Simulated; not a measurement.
The system is LaTe.

```
CELL_PARAMETERS angstrom
0.00000 3.21800 3.21800
3.21800 0.00000 3.21800
3.21800 3.21800 0.00000
ATOMIC_POSITIONS crystal
La 0.00000 0.00000 0.00000
Te 0.50000 0.50000 0.50000
```

* Program: an electronic-structure code
* Task: relaxation of cell and atoms
* Functional: PBE
* Potentials or basis: built-in PAW
* Cutoff: 420 eV (not typed: the program's choice for these potentials)
* k mesh: 7 × 7 × 7
* Occupations: fermi-dirac, width 0.05 eV
* Spin: no spin polarisation

At the start: volume 33.32 Å³/atom.

Q: How do energy, volume and symmetry change on relaxing?

A: It ends after 4 steps and the volume is 34.18 Å³/atom (+2.6 %); space group Fm-3m (No. 225, to 0.05 Å).

The path:
| step | energy change (eV) | largest force (eV/Å) | volume (Å³) |
| --- | --- | --- | --- |
| 1 | 0.0000 | 0.0000 | 66.65 |
| 2 | -0.0035 | 0.0000 | 69.49 |
| 3 | -0.0070 | 0.0000 | 68.35 |
| 4 | -0.0071 | 0.0000 | 68.35 |

Final structure:
```
La Te
1.0
     0.00000    3.24519    3.24519
     3.24519    0.00000    3.24519
     3.24519    3.24519    0.00000
La Te
1 1
Direct
  0.00000 0.00000 0.00000
  0.50000 0.50000 0.50000
```

Caveat: the plane-wave basis is chosen anew once the cell has moved, so the energies of steps on either side of that aren't comparable.

Run time: the PBE cell relaxation behind this (2 atoms in its input) took 4.7 s of wall time on 2 threads of Arm Neoverse V1, with a peak memory of 0.36 GiB. Launch command: `dft run input.yaml --threads 2 --pin off --max-ram 5632MiB --backend cpu --events-out ev --progress --plain --runs-dir out`. The host was shared, so the time is rough. The program was a development build.
